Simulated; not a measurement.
**GdHO2: what a change of basis.ecutrho_ratio, scf.max_iter does**

Computed with a plane-wave PAW code (scalar-relativistic, PAW set soft_2): PBEsol+U (Gd 6 eV), collinear spin, 420 eV cutoff, k-mesh 2×2×2 shifted by half a step. These are the settings of the reference run.

Cell:

```
cell
1.0
    -4.3261    3.6878   -0.0028
    -4.3261   -3.6878   -0.0028
    -1.9444    0.0000    5.7274
Gd H O
4 4 8
Direct
  0.7085 0.9585 0.1902
  0.2085 0.4585 0.1902
  0.2915 0.0415 0.8098
  0.7915 0.5415 0.8098
  0.3831 0.6331 0.5731
  0.8831 0.1331 0.5731
  0.6169 0.3669 0.4269
  0.1169 0.8669 0.4269
  0.4928 0.7428 0.0475
  0.9928 0.2428 0.0475
  0.5072 0.2572 0.9525
  0.0072 0.7572 0.9525
  0.4983 0.7483 0.5605
  0.9983 0.2483 0.5605
  0.5017 0.2517 0.4395
  0.0017 0.7517 0.4395
```

The reference run of this cell is solved again as a single point with these keys changed:

| key | reference run | changed run |
| --- | --- | --- |
| basis.ecutrho_ratio | not typed | 0 |
| scf.max_iter | not typed | 75 |

**Question.** How far do the results move?

**Answer.** It is refused before the calculation starts. Message: Error: invalid value for `basis.ecutrho_ratio`: must be in [1, 1024]; got 0
